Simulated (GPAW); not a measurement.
Crystal: Ti3Al.

```
Ti Al
1.0
     0.00000    3.23178    3.23178
     3.23178    0.00000    3.23178
     3.23178    3.23178    0.00000
Ti Al
3 1
Direct
  0.00000 0.00000 0.00000
  0.25000 0.25000 0.25000
  0.75000 0.75000 0.75000
  0.50000 0.50000 0.50000
```

The cell comes from a database or a generator and needn't be the stable form of this composition.

| Quantity | Value |
| --- | --- |
| Program | GPAW 26.7.0 |
| Task | relaxation of cell and atoms |
| Functional | PBEsol |
| Dispersion | D3(BJ)+ATM |
| Potentials or basis | PAW data sets generated in the run's folder for this functional |
| Cutoff | 600 eV |
| Basis | pw |
| k mesh | 7 × 7 × 7 |
| Occupations | fermi-dirac, width 0.05 eV |
| Spin | no spin polarisation |

At the start: pressure -9.3 GPa; volume 16.88 Å³/atom.

Q: How do energy, volume and symmetry change on relaxing?

A: Over 4 steps the energy falls by 35.9 meV/atom and the volume is 15.54 Å³/atom (-7.9 %); space group Fm-3m (No. 225, to 0.05 Å).

Step by step:
| step | energy change (eV) | largest force (eV/Å) | pressure (GPa) | volume (Å³) |
| --- | --- | --- | --- | --- |
| 1 | 0.0000 | 0.0000 | -9.28 | 67.51 |
| 2 | -0.0362 | 0.0000 | -8.27 | 66.80 |
| 3 | -0.1417 | 0.0000 | 0.75 | 61.80 |
| 4 | -0.1438 | 0.0000 | -0.05 | 62.18 |

Final structure:
```
CELL_PARAMETERS angstrom
0.00000 3.14439 3.14439
3.14439 0.00000 3.14439
3.14439 3.14439 0.00000
ATOMIC_POSITIONS crystal
Ti 0.00000 0.00000 0.00000
Ti 0.25000 0.25000 0.25000
Ti 0.75000 0.75000 0.75000
Al 0.50000 0.50000 0.50000
```

Caveat: the real-space grid changes only in steps as the cell moves; pairwise dispersion overbinds metals, which lowers pressure and volume.

The GPAW run behind this (4 atoms in its input) took 3.1 min on one thread of Arm Neoverse V1. The host was shared with other jobs.
